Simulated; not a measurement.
OH in its lowest state found on the top face of a (110) slab of TaRu (Pm-3m (No. 221)), 4 planes, outer planes TaRu (top) and TaRu (bottom); 1 a cell of 13.94 Å², its atoms last:

```
CELL_PARAMETERS angstrom
3.13981 0.00000 0.00000
0.00000 4.44036 0.00000
0.00000 0.00000 26.54054
ATOMIC_POSITIONS crystal
Ta 0.50000 0.00000 0.32026
Ru 0.00000 0.50000 0.32026
Ta 0.50000 0.50000 0.40392
Ru 0.00000 0.00000 0.40392
Ta 0.50058 0.00018 0.48923
Ru 0.99678 0.50029 0.48667
Ta 0.50617 0.50037 0.58090
Ru 0.00233 0.00041 0.56249
O 0.51763 0.50109 0.65249
H 0.79012 0.50178 0.67048
```

All numbers below come from DFT PBEsol, scalar-relativistic, plane waves, PAW. Plane waves to 420 eV, a k mesh through Γ of 9×7×1 on the computed 10-atom cell and Gaussian smearing (0.10 eV); no spin polarisation. The cell repeats along c with a dipole correction in the vacuum.

The clean top face has a work function of 4.57 eV. Adsorption changes the slab's dipole along +c by Δp = +0.0360 e·Å a cell (+0.17 D an adsorbate).

Q: What change of work function does the Helmholtz equation give?

A: A sheet of dipoles makes a step in an electron's potential energy of −e·Δp/(ε0·A), and e/ε0 = 180.95 eV·Å for Δp in e·Å: −180.95 × (0.0360)/13.94 = -0.47 eV. This is the change of φ(top) − φ(bottom). If the bottom face is unmoved, φ(top) becomes 4.11 eV.

Q: How does that compare with the calculation?

A: φ(top) changes by -0.46 eV and φ(bottom) by 0.00 eV, so their difference changes by -0.46 eV. The bottom face hardly moves.

Q: What does the sign say about the electrons?

A: The change of dipole points out of the surface, so the work function falls. The molecule's own dipole can set this sign. Δp also holds the adsorbate's own dipole and the moves of the surface atoms, so it isn't a charge transfer alone.

Spin-orbit coupling is left out, which matters for the bands of heavy elements. Spin polarisation was left out, and a magnetic state may lie lower.

Wall-clock times, where recorded: PBEsol cell relaxation (2 atoms), 7.7 s on one thread; PBEsol relaxation (5 runs, 2 to 10 atoms), 85 s to 6.4 min each on 1 to 4 threads. They ran on various Arm Neoverse and Intel Xeon processors (where recorded). Launch command of the longest: `dft run input.yaml --threads 4 --pin off --max-ram 10240MiB --backend cpu --events-out ev --progress --plain --runs-dir out`. The times give a sense of scale, and aren't a controlled comparison. Some hosts were shared, so the times are rough. The program was a development build.
